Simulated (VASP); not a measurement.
Runs of VASP 6.6.1 on TaSe2. Symmetry: P6_3/mmc, No. 194, hexagonal system. The conventional cell has a = 3.430 Å, b = 3.430 Å, c = 12.710 Å, α = 90.00°, β = 90.00°, γ = 120.00°. Around Ta (site symmetry -6m2) lie 6 Se at 2.60 Å. Se (site symmetry 3m) has 3 Ta at 2.60 Å as nearest neighbours. 

| task | level | potentials or basis | cell | smearing | gap on the mesh (eV) | pressure (GPa) | largest force (eV/Å) |
| --- | --- | --- | --- | --- | --- | --- | --- |
| electric field gradients | optPBE-vdW | VASP PAW PBE potentials, release 64 (Ta_pv, Se) | volume scaled by 1.04 | gaussian 0.1 eV | none | (a) | 0.21 |
| single point | BEEF-vdW | VASP PAW PBE potentials, release 64 (Ta_pv, Se) | as given | fermi-dirac 0.05 eV | none | 4.0 | 0.21 |
| single point | LDA | VASP PAW LDA potentials, release 64 (Ta_pv, Se) | as given | gaussian 0.02 eV | none | (b) | 0.34 |
| optical spectrum | LAK | VASP PAW PBE potentials, release 64 (Ta_pv, Se) | as given | gaussian 0.05 eV | none | 5.5 | 0.01 |

Alike in all rows: no spin polarisation; k mesh 9 × 9 × 2; cutoff (eV) 520.

Fill in the values left out.

(a) 0.2; (b) -3.5.

Caveats: the PAW data sets were made with another functional, which shifts forces and pressure a little (some runs); spectra need much finer meshes, so this one isn't converged (some runs); independent-particle spectra lack excitons (some runs); the intraband (Drude) part of a metal's response may be missing (some runs).

A k mesh can miss the band edges, and the runs leave out spin-orbit coupling on Se, Ta.

A gap of «none» marks a metal or a gap under the smearing width.

Runs at the PBE level aren't shown here.

Time and hardware: 4 timed runs behind this (inputs of 6 atoms) needed 91 s to 9 min of wall time each, on one MPI rank of Intel Xeon Platinum 8488C (Sapphire Rapids). For example: LDA single point, 91 s; BEEF-vdW single point, 2.9 min. Launch command: `mpirun -np 1 vasp_std > vasp.out`. This isn't a like-for-like benchmark. The hosts were shared with other jobs.
